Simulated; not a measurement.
**ZnPt: zone-centre modes under pressure**

ZnPt, P4/mmm, a = 2.833 Å, c = 3.480 Å. The structure is a COD entry; whether it is the stable form wasn't checked. The program: PBEsol, PAW, 420 eV, Γ-centred 14×14×12 mesh on 2 atoms, Fermi-Dirac smearing 0.15 eV; no spin polarisation. Cell and atoms are relaxed at each pressure with the symmetry kept; optical modes at Γ by linear response, in cm⁻¹, matched by rank (the highest 2 distinct ones).

```
P (GPa) V (Å³/atom)     ω1     ω2
      0       13.961  159.3  205.6
      2       13.827  163.7  211.0
      6       13.580      ?      ?
```

Problem. Get each mode's Grüneisen parameter γ = −d ln ω/d ln V from the other rows and predict the missing frequencies.

Solution. ln(V/V0) = 0.0000, -0.0096, -0.0277; a line through ln(ω/ω0) of the 2 known rows gives ω1: γ = 2.838, predicted 172.3, computed 172.0; ω2: γ = 2.701, predicted 221.6, computed 221.2. The worst miss is 0.2 %, or 3 % of the shift under pressure, so a constant γ serves at that level. In a metal these frequencies hang on the mesh and smearing.

Spin–orbit coupling is left out, which can shift energies with elements as heavy as these.

Run times: 3 timed runs behind this (PBEsol phonon) took 71 to 73 s of wall time each, on one thread of Arm Neoverse V2. Launch command: `dft run input.yaml --threads 1 --pin off --max-ram 3072MiB --backend cpu --events-out ev --progress --plain --runs-dir out`. The hosts were shared, so the times are rough. The program was a development build.
